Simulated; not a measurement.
# TiH₂: zone-centre modes

All numbers below come from DFT PBE, scalar-relativistic, plane waves, PAW. Settings: 420 eV plane-wave cutoff, Γ-centred 20×20×20 mesh, Fermi-Dirac smearing of 0.15 eV. No spin polarisation. Phonons by linear response, acoustic sum rule imposed.

Equilibrium structure at this level:
```
CELL_PARAMETERS angstrom
-1.56536 1.56536 2.21335
1.56536 -1.56536 2.21335
1.56536 1.56536 -2.21335
ATOMIC_POSITIONS crystal
Ti 0.00000 0.00000 0.00000
H 0.75000 0.25000 0.50000
H 0.25000 0.75000 0.50000
```

It was relaxed at this level from a cell as deposited in COD. In a metal, frequencies depend on the k mesh and the smearing, soft modes most.

Task: Is this structure stable against zone-centre distortions?

Result: Yes, at Γ: no optical mode is imaginary. Strains and other wave vectors aren't tested by this run.

Task: List the optical modes at Γ (i marks imaginary ones).

Result:
```tsv
frequency (cm⁻¹)	degeneracy
1101	2
1101	1
1286	2
1286	1
```

Run time: the PBE phonon run behind this needed 2.1 min (wall time) on one thread of Arm Neoverse V2, with a peak memory of 1.2 GiB. Command: `dft run input.yaml --threads 1 --pin off --max-ram 2560MiB --backend cpu --events-out ev --progress --plain --runs-dir out`. The host was shared, and the program was a development build.
